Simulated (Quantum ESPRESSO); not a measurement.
Slab: Ir3Rh2, a slab with vacuum.

```
Ir Rh
1.0
     2.70885    0.00000    0.00000
    -1.35443    2.34593    0.00000
     0.00000    0.00000   23.83598
Ir Rh
3 2
Direct
  0.66667 0.33333 0.31465
  0.33333 0.66667 0.50000
  0.00000 0.00000 0.68535
  0.00000 0.00000 0.40733
  0.66667 0.33333 0.59267
```

A sound run:

- Program: Quantum ESPRESSO 7.5
- Task: work function
- Functional: PBE
- Potentials or basis: PseudoDojo 0.4.1 SR PBE standard
- Cutoff: 1197 eV
- Density cutoff: 4789 eV
- k mesh: 11 × 11 × 1
- Occupations: fermi-dirac, width 0.05 eV
- Spin: no spin polarisation

It gives largest force 0.251 eV/Å; band gap on the k mesh none (metal or under the smearing width).

Question: What do these careless settings give instead: cutoff 354 eV in place of 1197 eV; density cutoff 1442 eV in place of 4789 eV?

Answer: Largest force 0.060 eV/Å; band gap on the k mesh none (metal or under the smearing width). The run converged, but these numbers show the error of the settings and aren't properties of the slab.

Timing: of two timed runs behind this, the shorter took 33 s of wall time and the longer 3.4 min, on 2 MPI ranks of Arm Neoverse V2. The hosts were shared with other jobs.
